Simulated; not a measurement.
# Rb$_{2}$SnCl$_{6}$: the gap from level to level

A database entry relaxed whole under r2SCAN at zero pressure (Fm-3m, No. 225):

```xyz
9
Lattice="0.0000 5.0897 5.0897 5.0897 0.0000 5.0897 5.0897 5.0897 0.0000" Properties=species:S:1:pos:R:3 pbc="T T T"
Rb    2.5449    2.5449    2.5449
Rb    7.6346    7.6346    7.6346
Sn    0.0000    0.0000    0.0000
Cl    2.4482    5.0897    5.0897
Cl    5.0897    2.4482    5.0897
Cl    7.7313    5.0897    5.0897
Cl    5.0897    7.7313    5.0897
Cl    5.0897    5.0897    2.4482
Cl    5.0897    5.0897    7.7313
```

Its volume is 29.30 Å³ an atom, +2.4 % against the entry's 28.61, which is old or was flagged in a check.

Single points on this cell with plane-wave PAW DFT (r2SCAN 500 eV, hybrids 420 eV; fermi-dirac occupations of width 0.020 eV; no moments): r2SCAN on a 6×6×6 Γ-centred mesh; r2SCAN with spin-orbit coupling on a 6×6×6 Γ-centred mesh; HSE06 on a 4×4×4 Γ-centred mesh; PBE0 on a 4×4×4 Γ-centred mesh.

Task: What does each level give for gap and charges?

Result: The runs give:

| level | gap (eV), or kind | pressure (GPa) | Bader charge of Rb (e) | Bader charge of Sn (e) | Bader charge of Cl (e) |
| --- | --- | --- | --- | --- | --- |
| r2SCAN | 3.05 | 0.0 | +0.89 | +2.13 | -0.65 |
| r2SCAN with spin-orbit coupling | 3.03 | 0.0 | +0.89 | +2.13 | -0.65 |
| HSE06 | 3.88 | 0.2 | +0.89 | +2.13 | -0.65 |
| PBE0 | 4.62 | 0.2 | +0.89 | +2.13 | -0.65 |

Under r2SCAN the gap is 3.05 eV, over mesh and band path. HSE06 moves it by +0.83 eV and PBE0 by +1.57 eV; PBE0 keeps its exact exchange at long range, which widens the gap over HSE06's by 0.74 eV on their common mesh. Spin-orbit coupling moves the r2SCAN gap by -0.02 eV.

Caveats: the relaxation kept the start's symmetry; HSE06 is read on its mesh and at the zone's corners, PBE0 on its mesh alone; hybrid pressures are good to a few tenths of a GPa; pressure is positive in compression.

Run times: 5 timed runs behind this (inputs of 9 atoms) took 22 s to 2.3 min of wall time each (median 53 s), on 4 threads of Intel Xeon Platinum 8488C (Sapphire Rapids). Launch command: `dft run input.yaml --threads 4 --pin off --max-ram 10240MiB --backend cpu --events-out ev --progress --plain --runs-dir out`. The hosts were shared, and the program was a development build.
